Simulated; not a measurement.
PtRh: a run of the program with trial settings.

```yaml
crystal:
  lattice:
    - [1.4058676585, 0.8116780711, 4.5925576598]
    - [-1.4058676585, 0.8116780711, 4.5925576598]
    - [0.0, -1.6233561421, 4.5925576598]
  atoms:
    - { symbol: Rh, position: [0.5, 0.5, 0.5] }
    - { symbol: Pt, position: [0.0, 0.0, 0.0] }
total_charge: 2
basis:
  ecutwfc: 320
kpoints:
  mp_grid: { grid: [6, 6, 6] }
hamiltonian:
  xc: pbe
scf:
  occupations: { method: gaussian, width: 0.11 }
output:
  forces: true
  stress: true
  eigenvalues: false
```

Command:

```bash
dft run input.yaml --threads 1 --pin off --max-ram 1331MiB --backend cpu --events-out ev --progress --plain --runs-dir out
```

From the log (HF is the Harris–Foulkes energy, dr2 the density residual in eV):

```text
Warning: basis.ecutwfc = 320 eV is below the records' recommended 420 eV, and the density's cutoff is lower with it unless basis.ecutrho_ratio is high enough to keep the records' density cutoff: compare with a run at a higher cutoff
basis.fft_grid_basis auto: the FFT boxes are laid along the combinations [[1, 0, -1], [0, 1, -1], [0, 0, 1]] of the cell's own vectors, 2.812, 2.812 and 4.871 Å long. The dense box has 18×18×30 points. Along the cell's own vectors, as sized, it would have 30×30×30, 2.78 times as many. Of the 12 symmetry operations that the crystal satisfies within crystal.symmetry.tolerance (time reversal apart …
Pseudopotential: Rh, paw, valence charge 17, recommended cutoff 420 eV (normal)
Pseudopotential: Pt, paw, valence charge 18, recommended cutoff 420 eV (normal)
Crystal: 2 atoms, lattice volume = 31.444 Å³
Basis set: ecut = 320 eV, 391 PW (Γ), FFT grids on a1−a3, a2−a3, a3, exchange–correlation on 36×36×60 points (8 copies of the dense FFT grid, shifted against one another)
Bands: 21, of which v1, the nominal top of the filled ones, is band 17 counted from 1 (16 counted from 0)
Symmetry: 12 space group operations
Space group: R-3m (ITA 166), of the structure as read, at distance tolerance 3.2e-5 Å
k-points: 32 of 216
Initial density: superposition of atomic densities (neutral atoms scaled as one to the charged cell's electrons: chi_scale 0, normalization atom), corrected by the library's trained network
SCF iter   1: HF=-18970.059124 eV  Δρ=2.31e-1  dr2=1.49e1
SCF iter   2: HF=-18965.812274 eV  Δρ=8.20e-2  dr2=2.14e0
SCF iter   3: HF=-18965.344756 eV  Δρ=1.22e-2  dr2=3.73e-2
SCF iter   4: HF=-18965.393130 eV  Δρ=4.74e-3  dr2=8.91e-3
   ...
SCF iter   7: HF=-18965.393120 eV  Δρ=8.77e-5  dr2=1.36e-6
SCF iter   8: HF=-18965.393120 eV  Δρ=2.35e-5  dr2=1.52e-7
SCF iter   9: F=-18965.393120 eV  HF=-18965.393120 eV  Δρ=5.80e-6  dr2=4.02e-9
SCF 1 converged in 9 iterations: F = -18965.393120 eV  dr2 = 4.02e-9
SCF converged after 9 iterations
Free energy (F): -18965.393120 eV
E sigma→0 (E₀):  -18965.379721 eV
Entropy (-TS):   -0.026798 eV (-13.399 meV/atom)
Fermi energy:    19.210062 eV
--- Forces (eV/Å), atoms counted from 1 ---
  atom   1  Rh     0.00000000    -0.00000000    -0.00000000
  atom   2  Pt     0.00000000     0.00000000     0.00000000
--- Stress (GPa, compression-positive) ---
      -12.707135       0.000000       0.000000
        0.000000     -12.707135      -0.000000
        0.000000      -0.000000     -15.577408
  P = ⅓ Tr σ = -13.6639 GPa (-136.639 kbar)
```

These settings were drawn at random to show what each does; none of the numbers is a converged property of the crystal. The charged cell sits in a uniform compensating background.

Timing: of two timed runs behind this (PBE single point; inputs of 2 atoms), the shorter took 1.6 s of wall time and the longer 2.6 s, on one thread of Intel Xeon Platinum 8259CL (Skylake/Cascade Lake), where recorded. Some hosts were shared with other jobs. The program was a development build.
